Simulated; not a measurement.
**Cr on a C site in C**

The calculation used DFT PBE, scalar-relativistic, plane waves, PAW. Run with 420 eV cutoff, 5×5×5 k-mesh, Gaussian smearing of 0.10 eV, collinear spin.

Host crystal, relaxed:

```yaml
crystal:
  lattice:
    - [1.23326, 0.71202, 8.57567]
    - [-1.23326, 0.71202, 8.57567]
    - [0.00000, -1.42404, 8.57567]
  atoms:
    - { symbol: C, position: [0.91756, 0.91756, 0.91756] }
    - { symbol: C, position: [0.25089, 0.25089, 0.25089] }
    - { symbol: C, position: [0.74911, 0.74911, 0.74911] }
    - { symbol: C, position: [0.08244, 0.08244, 0.08244] }
```

Supercell of 28 atoms, rows in host cell vectors: -3 1 2; -1 -2 3; -1 0 2. Atoms relax at the host's cell, keeping the symmetry that the supercell leaves at the site. The cell is small, so energies carry finite-size errors of tenths of an eV. The host's Kohn–Sham gap is 0.07 eV. Atoms are taken from and returned to the elements' standard states.

Defect: Cr on a C site set at (0.918, 0.918, 0.918) of the host cell. In charge 0 some atom moved by up to 1.7 Å, so the relaxed defect can differ in kind from the start. Before relaxation its nearest neighbours are 3 C at 1.42 Å.

```tsv
charge	E_f at the valence band top (eV)	moment (μB)	largest move (Å)	atoms near the site
0	5.26	1.97	1.66	3 C at 1.86 Å, 1 C at 2.35 Å
```

Run times: 4 of the runs behind this (inputs of 2 to 28 atoms) needed 2.5 s to 17 min of wall time each, on 1 to 4 threads of Intel Xeon Platinum 8488C (Sapphire Rapids), where recorded. Of these: PBE single point, 13 s on 4 threads; PBE relaxation, 17 min on 4 threads. The times give a sense of scale, and aren't a controlled comparison. Some machines were shared, so the times are rough. The program was a development build.
